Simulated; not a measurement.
Two structures of VInO4 were relaxed with r2SCAN in a plane-wave code, without spin polarisation or spin-orbit coupling; one or both may be hypothetical.

- Cmcm: it is orthorhombic, Cmcm (No. 63); a = 5.745 Å, b = 8.523 Å, c = 6.644 Å in the conventional setting, 13.55 Å³ an atom. Around V lie 4 O at 1.66–1.77 Å; around In lie 6 O at 2.14–2.18 Å; around O lie 1 V at 1.66 Å and 1 In at 2.14 Å; around O lie 1 V at 1.77 Å and 2 In at 2.18 Å.
- P2/c: space group P2/c (No. 13), monoclinic; conventional cell a = 4.737 Å, b = 5.631 Å, c = 4.942 Å, β = 92.1°, 10.98 Å³ an atom. V is surrounded by 6 O at 1.73–2.10 Å; In is surrounded by 6 O at 2.08–2.30 Å; O is surrounded by 2 V at 1.85–2.10 Å and 1 In at 2.08 Å; O is surrounded by 1 V at 1.73 Å and 2 In at 2.15–2.30 Å.

The second lies 57 meV an atom above the first.

Question: Which of the two does pressure favour?

Answer: The denser one, P2/c: its volume is smaller by 13.55 − 10.98 = 2.57 Å³ an atom (19.0 %), so its enthalpy H = E + PV rises more slowly.

Question: Estimate the pressure at which their enthalpies meet, taking both as rigid.

Answer: P ≈ ΔE/ΔV = 57 meV/2.57 Å³ = 22.2 meV/Å³, and 1 meV/Å³ is 0.16022 GPa: P ≈ 3.6 GPa. It is an estimate: the open phase usually compresses more, which shrinks ΔV and raises the pressure, and barriers, vibrations and other phases are left out.

Question: What does the energy difference amount to in temperature?

Answer: ΔE/k_B = 57/0.08617 = 661 K, or 2.2 times k_B T at 300 K (a scale, not a transition temperature); as a molar quantity, 5.5 kJ per mole of atoms.

Cost: 9 timed runs behind this (inputs of 12 atoms) took 6.4 to 62 s of wall time each (median 16 s), on 2 to 4 threads of AMD EPYC 7R13 (Zen 3) or Intel Xeon 6975P-C (Granite Rapids), plus one NVIDIA H100 GPU for 4 of the runs. The hosts were shared with other jobs. The program was a development build.
